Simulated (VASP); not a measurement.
# Ge3N4 (P6_3/m) in VASP: notebook, part 2 of 2

VASP 6.6.1.

### 4 Band structure, PBE

POSCAR

```
Ge3N4                                   
1.0
    8.1203601272      0.0000000466      0.0000000000
   -4.0601800527      7.0324381315      0.0000000000
    0.0000000000      0.0000000000      3.1103288672
  Ge              N             
     6     8
Direct
     0.8292605315063639    0.2355606845157467    0.7500000000000000
     0.5936998469906385    0.8292605315063426    0.2500000000000000
     0.2355606845157254    0.4063001530094041    0.2500000000000000
     0.7644393154842746    0.5936998469905959    0.7500000000000000
     0.4063001530093615    0.1707394684936574    0.7500000000000000
     0.1707394684936361    0.7644393154842533    0.2500000000000000
     0.6666666699999979    0.3333333300000021    0.7500000000000000
     0.3333333300000021    0.6666666699999979    0.2500000000000000
     0.6696350205980508    0.9727209558616678    0.7500000000000000
     0.6969140647363687    0.6696350205980366    0.2500000000000000
     0.9727209558616892    0.3030859352636313    0.2500000000000000
     0.0272790441383108    0.6969140647363687    0.7500000000000000
     0.3303649794019492    0.0272790441383322    0.2500000000000000
     0.3030859352636313    0.3303649794019634    0.7500000000000000
```

INCAR.step1

```
SYSTEM = Ge3N4
  PREC = Accurate
  ENCUT = 450
  EDIFF = 1E-6
  ISMEAR = 0
  SIGMA = 0.02
  LREAL = .FALSE.
  LASPH = .TRUE.
  NELM = 120
  ALGO = Normal
  ISIF = 2
  LWAVE = .FALSE.
  LCHARG = .TRUE.
  GGA = PE
  KPAR = 8
```

KPOINTS.step1

```
Automatic mesh
0
G
  6 6 12
  0 0 0
```

INCAR.step2

```
SYSTEM = Ge3N4
  PREC = Accurate
  ENCUT = 450
  EDIFF = 1E-6
  ISMEAR = 0
  SIGMA = 0.05
  LREAL = .FALSE.
  LASPH = .TRUE.
  NELM = 120
  ALGO = Normal
  ISIF = 2
  LWAVE = .FALSE.
  LCHARG = .FALSE.
  GGA = PE
  KPAR = 8
  ICHARG = 11
```

KPOINTS.step2

```
path GMKGALHA,LM,KH
20
line-mode
reciprocal
 0.0000000000  0.0000000000  0.0000000000  G
 0.5000000000  0.0000000000  0.0000000000  M

 0.5000000000  0.0000000000  0.0000000000  M
 0.3333333333  0.3333333333  0.0000000000  K

 0.3333333333  0.3333333333  0.0000000000  K
 0.0000000000  0.0000000000  0.0000000000  G

 0.0000000000  0.0000000000  0.0000000000  G
 0.0000000000  0.0000000000  0.5000000000  A

 0.0000000000  0.0000000000  0.5000000000  A
 0.5000000000  0.0000000000  0.5000000000  L

 0.5000000000  0.0000000000  0.5000000000  L
 0.3333333333  0.3333333333  0.5000000000  H

 0.3333333333  0.3333333333  0.5000000000  H
 0.0000000000  0.0000000000  0.5000000000  A

 0.5000000000  0.0000000000  0.5000000000  L
 0.5000000000  0.0000000000  0.0000000000  M

 0.3333333333  0.3333333333  0.0000000000  K
 0.3333333333  0.3333333333  0.5000000000  H
```

Potentials or basis: VASP PAW PBE potentials, release 64 (Ge_d, N).

The run is started by

```bash
> cat potpaw_PBE.64/Ge_d/POTCAR potpaw_PBE.64/N/POTCAR > POTCAR
> cp INCAR.step1 INCAR
> cp KPOINTS.step1 KPOINTS
> mpirun -np 8 vasp_std > vasp.out
> cp INCAR.step2 INCAR
> cp KPOINTS.step2 KPOINTS
> mpirun -np 8 vasp_std > vasp.out
```

OUTCAR:

```text
SYSTEM = Ge3N4
   PREC = Accurate
   ENCUT = 450
   EDIFF = 1E-6
   ISMEAR = 0
   LREAL = .FALSE.
   LASPH = .TRUE.
   NELM = 120
   ISIF = 2
   GGA = PE
   ICHARG = 11

 ion  position               nearest neighbor table
   1  0.829  0.236  0.750-   7 1.85  11 1.85  11 1.85   9 1.86
   2  0.594  0.829  0.250-   8 1.85   9 1.85   9 1.85  10 1.86
   3  0.236  0.406  0.250-   8 1.85  14 1.85  14 1.85  11 1.86
   4  0.764  0.594  0.750-   7 1.85  10 1.85  10 1.85  12 1.86
   5  0.406  0.171  0.750-   7 1.85  13 1.85  13 1.85  14 1.86
   6  0.171  0.764  0.250-   8 1.85  12 1.85  12 1.85  13 1.86
   7  0.667  0.333  0.750-   1 1.85   5 1.85   4 1.85
   8  0.333  0.667  0.250-   6 1.85   2 1.85   3 1.85
   9  0.670  0.973  0.750-   2 1.85   2 1.85   1 1.86
  10  0.697  0.670  0.250-   4 1.85   4 1.85   2 1.86
  11  0.973  0.303  0.250-   1 1.85   1 1.85   3 1.86
  12  0.027  0.697  0.750-   6 1.85   6 1.85   4 1.86
  13  0.330  0.027  0.250-   5 1.85   5 1.85   6 1.86
  14  0.303  0.330  0.750-   3 1.85   3 1.85   5 1.86

  LATTYP: Found a hexagonal cell.
 ALAT       =     8.1203601272
 C/A-ratio  =     0.3830284394
[... 2058 lines left out ...]

  FORCE on cell =-STRESS in cart. coord.  units (eV):
  Direction    XX          YY          ZZ          XY          YZ          ZX
  --------------------------------------------------------------------------------------
  -------------------------------------------------------------------------------------
  Total       -3.4294786     -3.4294786      1.9370549     -0.0000005      0.0000000      0.0000000
  in kB      -30.9350740    -30.9350739     17.4728998     -0.0000044      0.0000000      0.0000000
  external PRESSURE =     -14.7990827 kB  Pullay stress =       0.0000000 kB

 VOLUME and BASIS-vectors are now :
 -----------------------------------------------------------------------------
  energy-cutoff  :      450.00
  volume of cell :      177.62
      direct lattice vectors                 reciprocal lattice vectors
     8.120360127  0.000000047  0.000000000     0.123147247  0.071099096  0.000000000
    -4.060180053  7.032438132  0.000000000    -0.000000001  0.142198193  0.000000000
     0.000000000  0.000000000  3.110328867     0.000000000  0.000000000  0.321509410

 POSITION                                       TOTAL-FORCE (eV/Angst)
 -----------------------------------------------------------------------------------
      5.77748      1.65657      2.33275         0.044284     -0.075843     -0.000000
      1.45411      5.83172      0.77758         0.087824      0.000429     -0.000000
      0.26319      2.85728      0.77758        -0.043540     -0.076272      0.000000
      3.79699      4.17516      2.33275         0.043540      0.076272     -0.000000
      2.60607      1.20071      2.33275        -0.087824     -0.000429     -0.000000
     -1.71730      5.37587      0.77758        -0.044284      0.075843      0.000000
      4.06018      2.34415      2.33275         0.000000     -0.000000     -0.000000
     -0.00000      4.68829      0.77758         0.000000      0.000000     -0.000000
      1.48826      6.84060      2.33275         0.064118      0.031420      0.000000
      2.94035      4.70917      0.77758         0.004848      0.071238      0.000000
      6.66826      2.13143      0.77758         0.059270     -0.039818     -0.000000
     -2.60808      4.90101      2.33275        -0.059270      0.039818      0.000000
      2.57192      0.19184      0.77758        -0.064118     -0.031420      0.000000
      1.11983      2.32327      2.33275        -0.004848     -0.071238      0.000000
 -----------------------------------------------------------------------------------
    total drift:                                0.000000     -0.000000      0.000000

  FREE ENERGIE OF THE ION-ELECTRON SYSTEM (eV)
  ---------------------------------------------------
  free  energy   TOTEN  =       -92.7635895249 eV

  energy  without entropy=      -92.7635895249  energy(sigma->0) =      -92.76358952
```

OUTCAR.step1:

```text
SYSTEM = Ge3N4
   PREC = Accurate
   ENCUT = 450
   EDIFF = 1E-6
   ISMEAR = 0
   LREAL = .FALSE.
[... 2121 lines left out ...]
     -2.60808      4.90101      2.33275         0.002655     -0.000366      0.000000
      2.57192      0.19184      0.77758         0.001644      0.002116      0.000000
      1.11983      2.32327      2.33275        -0.001011      0.002482      0.000000
 -----------------------------------------------------------------------------------
    total drift:                                0.000000     -0.000000      0.000000

  FREE ENERGIE OF THE ION-ELECTRON SYSTEM (eV)
  ---------------------------------------------------
  free  energy   TOTEN  =       -94.2890930611 eV

  energy  without entropy=      -94.2890930611  energy(sigma->0) =      -94.28909306
```

OSZICAR.step1:

```text
N       E                     dE             d eps       ncg     rms          rms(c)
DAV:   1     0.185877664168E+04    0.18588E+04   -0.48843E+04 11044   0.405E+03
DAV:   2     0.344121986322E+03   -0.15147E+04   -0.14399E+04  8288   0.112E+03
DAV:   3    -0.663698040585E+02   -0.41049E+03   -0.39548E+03  9246   0.292E+02
DAV:   4    -0.108246727724E+03   -0.41877E+02   -0.41310E+02  9766   0.109E+02
DAV:   5    -0.109958122094E+03   -0.17114E+01   -0.16998E+01 10216   0.215E+01    0.233E+01
DAV:   6    -0.940916887407E+02    0.15866E+02   -0.58107E+01 12376   0.529E+01    0.829E+00
DAV:   7    -0.943461442156E+02   -0.25446E+00   -0.52579E+00  9648   0.888E+00    0.535E+00
DAV:   8    -0.942979729089E+02    0.48171E-01   -0.43496E-01 11700   0.656E+00    0.107E+00
DAV:   9    -0.942860021758E+02    0.11971E-01   -0.10214E-01 11728   0.255E+00    0.293E-01
DAV:  10    -0.942882134576E+02   -0.22113E-02   -0.10812E-02 10678   0.768E-01    0.148E-01
DAV:  11    -0.942890582133E+02   -0.84476E-03   -0.23160E-03  9728   0.360E-01    0.325E-02
DAV:  12    -0.942890622981E+02   -0.40848E-05   -0.11090E-04 10626   0.699E-02    0.147E-02
DAV:  13    -0.942890899491E+02   -0.27651E-04   -0.35042E-05 10368   0.404E-02    0.650E-03
DAV:  14    -0.942890928913E+02   -0.29422E-05   -0.10391E-05  9404   0.170E-02    0.429E-03
DAV:  15    -0.942890930611E+02   -0.16979E-06   -0.36432E-06  7368   0.178E-02
   1 F= -.94289093E+02 E0= -.94289093E+02  d E =-.313887E-30
```

Run time: 3.7 min. Hardware: 8 MPI ranks of Intel Xeon 6975P-C (Granite Rapids), shared host; peak memory 1.2 GiB.

Results:

```
Band gap on the k mesh  : 1.87 eV, direct
Band gap along the path : 1.87 eV, direct
```

Levels at the corners of the path, in eV from the valence-band top:
| point | band 58 | band 59 | band 60 | band 61 | band 62 | band 63 | band 64 | band 65 | band 66 | band 67 |
| --- | --- | --- | --- | --- | --- | --- | --- | --- | --- | --- |
| Γ | -0.86 | -0.86 | -0.44 | -0.22 | 0.00 | 1.87 | 3.28 | 3.28 | 3.55 | 3.78 |
| M | -1.18 | -1.07 | -0.50 | -0.11 | -0.05 | 3.02 | 3.23 | 3.72 | 3.77 | 3.92 |
| M | -1.18 | -1.07 | -0.50 | -0.11 | -0.05 | 3.02 | 3.23 | 3.72 | 3.77 | 3.92 |
| K | -1.37 | -0.81 | -0.81 | -0.08 | -0.08 | 3.37 | 3.55 | 3.55 | 3.76 | 3.76 |
| K | -1.37 | -0.81 | -0.81 | -0.08 | -0.08 | 3.37 | 3.55 | 3.55 | 3.76 | 3.76 |
| Γ | -0.86 | -0.86 | -0.44 | -0.22 | 0.00 | 1.87 | 3.28 | 3.28 | 3.55 | 3.78 |
| Γ | -0.86 | -0.86 | -0.44 | -0.22 | 0.00 | 1.87 | 3.28 | 3.28 | 3.55 | 3.78 |
| A | -1.17 | -1.17 | -1.17 | -1.17 | -1.17 | 4.24 | 4.24 | 4.24 | 4.24 | 5.65 |
| A | -1.17 | -1.17 | -1.17 | -1.17 | -1.17 | 4.24 | 4.24 | 4.24 | 4.24 | 5.65 |
| L | -1.44 | -1.10 | -1.10 | -0.85 | -0.85 | 3.72 | 3.72 | 4.87 | 4.87 | 5.85 |
| L | -1.44 | -1.10 | -1.10 | -0.85 | -0.85 | 3.72 | 3.72 | 4.87 | 4.87 | 5.85 |
| H | -1.45 | -1.00 | -1.00 | -0.93 | -0.93 | 3.82 | 3.82 | 4.85 | 4.85 | 5.43 |
| H | -1.45 | -1.00 | -1.00 | -0.93 | -0.93 | 3.82 | 3.82 | 4.85 | 4.85 | 5.43 |
| A | -1.17 | -1.17 | -1.17 | -1.17 | -1.17 | 4.24 | 4.24 | 4.24 | 4.24 | 5.65 |
| L | -1.44 | -1.10 | -1.10 | -0.85 | -0.85 | 3.72 | 3.72 | 4.87 | 4.87 | 5.85 |
| M | -1.18 | -1.07 | -0.50 | -0.11 | -0.05 | 3.02 | 3.23 | 3.72 | 3.77 | 3.92 |
| K | -1.37 | -0.81 | -0.81 | -0.08 | -0.08 | 3.37 | 3.55 | 3.55 | 3.76 | 3.76 |
| H | -1.45 | -1.00 | -1.00 | -0.93 | -0.93 | 3.82 | 3.82 | 4.85 | 4.85 | 5.43 |

Caveat: the cutoff is under 1.25 times the usual one of these potentials, so pressure, stress and relaxed cells hold a basis-set (Pulay) error; the log is that of the step along the path at fixed density, whose energy, stress, charges and moments have no meaning.

### 5 Band structure, PBE

POSCAR is that of step 4.

INCAR.step1: that of step 4 with these lines changed.

```diff
@@ -2,3 +2,3 @@
   PREC = Accurate
-  ENCUT = 450
+  ENCUT = 300
   EDIFF = 1E-6
```

KPOINTS.step1 is that of step 4.

INCAR.step2: that of step 4 with these lines changed.

```diff
@@ -2,3 +2,3 @@
   PREC = Accurate
-  ENCUT = 450
+  ENCUT = 300
   EDIFF = 1E-6
```

KPOINTS.step2 is that of step 4.

The run is started by

```bash
> cat potpaw_PBE.64/Ge_d/POTCAR potpaw_PBE.64/N/POTCAR > POTCAR
> cp INCAR.step1 INCAR
> cp KPOINTS.step1 KPOINTS
> mpirun -np 8 vasp_std > vasp.out
> cp INCAR.step2 INCAR
> cp KPOINTS.step2 KPOINTS
> mpirun -np 8 vasp_std > vasp.out
```

Run time: 1.8 min. Hardware: 8 MPI ranks of Intel Xeon 6975P-C (Granite Rapids), shared host; peak memory 0.71 GiB.

The run converged, but a check on its numbers failed (symmetry, net force, bounds or a known fault of this set-up), so they aren't taken as properties of the crystal.

Caveat: the cutoff lies under the usual one of these potentials, so the numbers hold a large basis-set error; the log is that of the step along the path at fixed density, whose energy, stress, charges and moments have no meaning.

### 6 Band structure, PBE

POSCAR is that of step 5.

INCAR.step1: that of step 5 with these lines changed.

```diff
@@ -2,3 +2,3 @@
   PREC = Accurate
-  ENCUT = 300
+  ENCUT = 600
   EDIFF = 1E-6
```

KPOINTS.step1 is that of step 5.

INCAR.step2: that of step 5 with these lines changed.

```diff
@@ -2,3 +2,3 @@
   PREC = Accurate
-  ENCUT = 300
+  ENCUT = 600
   EDIFF = 1E-6
```

KPOINTS.step2 is that of step 5.

Potentials or basis: VASP PAW PBE potentials, release 64 (Ge_d, N).

The run is started by

```bash
> cat potpaw_PBE.64/Ge_d/POTCAR potpaw_PBE.64/N/POTCAR > POTCAR
> cp INCAR.step1 INCAR
> cp KPOINTS.step1 KPOINTS
> mpirun -np 8 vasp_std > vasp.out
> cp INCAR.step2 INCAR
> cp KPOINTS.step2 KPOINTS
> mpirun -np 8 vasp_std > vasp.out
```

Run time: 7.1 min. Hardware: 8 MPI ranks of Intel Xeon 6975P-C (Granite Rapids), shared host; peak memory 1.8 GiB.

The run converged. Its results:

* Band gap on the k mesh: 1.87 eV, direct
* Band gap along the path: 1.87 eV, direct

Levels at the corners of the path, in eV from the valence-band top:
```
point  band 58  band 59  band 60  band 61  band 62  band 63  band 64  band 65  band 66  band 67
    Γ    -0.86    -0.86    -0.44    -0.22     0.00     1.87     3.28     3.28     3.55     3.78
    M    -1.17    -1.07    -0.50    -0.11    -0.05     3.02     3.24     3.72     3.77     3.92
    M    -1.17    -1.07    -0.50    -0.11    -0.05     3.02     3.24     3.72     3.77     3.92
    K    -1.37    -0.81    -0.81    -0.08    -0.08     3.37     3.55     3.55     3.76     3.76
    K    -1.37    -0.81    -0.81    -0.08    -0.08     3.37     3.55     3.55     3.76     3.76
    Γ    -0.86    -0.86    -0.44    -0.22     0.00     1.87     3.28     3.28     3.55     3.78
    Γ    -0.86    -0.86    -0.44    -0.22     0.00     1.87     3.28     3.28     3.55     3.78
    A    -1.17    -1.17    -1.17    -1.17    -1.17     4.24     4.24     4.24     4.24     5.65
    A    -1.17    -1.17    -1.17    -1.17    -1.17     4.24     4.24     4.24     4.24     5.65
    L    -1.44    -1.10    -1.10    -0.85    -0.85     3.72     3.72     4.87     4.87     5.85
    L    -1.44    -1.10    -1.10    -0.85    -0.85     3.72     3.72     4.87     4.87     5.85
    H    -1.45    -1.00    -1.00    -0.93    -0.93     3.82     3.82     4.85     4.85     5.43
    H    -1.45    -1.00    -1.00    -0.93    -0.93     3.82     3.82     4.85     4.85     5.43
    A    -1.17    -1.17    -1.17    -1.17    -1.17     4.24     4.24     4.24     4.24     5.65
    L    -1.44    -1.10    -1.10    -0.85    -0.85     3.72     3.72     4.87     4.87     5.85
    M    -1.17    -1.07    -0.50    -0.11    -0.05     3.02     3.24     3.72     3.77     3.92
    K    -1.37    -0.81    -0.81    -0.08    -0.08     3.37     3.55     3.55     3.76     3.76
    H    -1.45    -1.00    -1.00    -0.93    -0.93     3.82     3.82     4.85     4.85     5.43
```

Caveat: the log is that of the step along the path at fixed density, whose energy, stress, charges and moments have no meaning. PBE gaps usually lie below the measured ones, often by a third to a half.

### 7 The runs side by side

| task | level | potentials or basis | k mesh | cutoff (eV) | gap on the mesh (eV) |
| --- | --- | --- | --- | --- | --- |
| dielectric tensor | PBE | VASP PAW PBE potentials, release 64 (Ge_d, N) | 5 × 5 × 11 | 450 | 1.87 |
| band structure | LDA | VASP PAW LDA potentials, release 64 (Ge_d, N) | 6 × 6 × 12 | 450 | 1.85 |
| band structure | PBE | VASP PAW PBE potentials, release 64 (Ge_d, N) | 6 × 6 × 12 | 450 | 1.87 |
| band structure | PBE | VASP PAW PBE potentials, release 64 (Ge_d, N) | 6 × 6 × 12 | 600 | 1.87 |

Alike in all rows: no spin polarisation; cell as given; smearing gaussian 0.02 eV.

Caveats: the cutoff is under 1.25 times the usual one of these potentials, so pressure, stress and relaxed cells hold a basis-set (Pulay) error (some runs); an odd mesh through Γ misses points on the zone boundary, where band edges often lie (some runs).

Absolute energies hang on the potentials; compare differences alone.
